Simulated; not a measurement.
Computed with an electronic-structure code, not measured. Plane-wave DFT: an element X is put into a periodic supercell of the crystal below and the atoms relax. X is one of the candidates, and is told by the neutral defect's formation energy over the elements (uncorrected), its moments where the run had spin, and its relaxed neighbours, eight at most.

```
cell
1.0
     0.0000    3.2228    3.2228
     3.2228    0.0000    3.2228
     3.2228    3.2228    0.0000
Te Pb
1 1
Direct
  0.0000 0.0000 0.0000
  0.5000 0.5000 0.5000
```

- host atoms in supercell: 32
- functional: PBEsol
- wave cutoff: 420 eV
- k mesh: 2, 2, 2
- k shift: 0.5, 0.5, 0.5 mesh steps
- gaussian smearing: 0.02 eV
- start displacement: 0 angstrom
- electrons started on: no chosen atoms
- candidate elements: O, F, S, Ca, Sc, Cu
- found formation energy: 0.019 eV
- found largest move from host sites: 0.14 angstrom

```csv
supercell vector,supercell times a (host cell vectors),supercell times b (host cell vectors),supercell times c (host cell vectors)
A,1,-3,1
B,1,1,1
C,-3,1,1
```

```json
{"change element": "X", "change kind": "on Te", "change place a (host cell vectors)": "1", "change place b (host cell vectors)": "0", "change place c (host cell vectors)": "1"}
```

```json
{"found neighbour element": "Pb", "found neighbour distance (angstrom)": "3.083"}
{"found neighbour element": "Pb", "found neighbour distance (angstrom)": "3.083"}
{"found neighbour element": "Pb", "found neighbour distance (angstrom)": "3.083"}
{"found neighbour element": "Pb", "found neighbour distance (angstrom)": "3.083"}
{"found neighbour element": "Pb", "found neighbour distance (angstrom)": "3.083"}
{"found neighbour element": "Pb", "found neighbour distance (angstrom)": "3.083"}
```

Q: Which element is X?

A: S.

Caveats: the atoms kept the symmetry of the start, so a distorted state could lie lower; the supercell is small.

Time and hardware: 4 timed runs behind this (inputs of 2 to 32 atoms) took 0.85 to 24 s of wall time each, on 8 threads of Arm Neoverse V2. Among them: PBEsol cell relaxation (2 atoms), 1.2 s; PBEsol single point (32 atoms), 8.1 s; PBEsol relaxation (32 atoms), 24 s. Launch command: `dft run input.yaml --threads 8 --pin off --max-ram 16384MiB --backend cpu --events-out ev --progress --plain --runs-dir out`. The times give a sense of scale, and aren't a controlled comparison. The machines were shared with other jobs. The program was a development build.
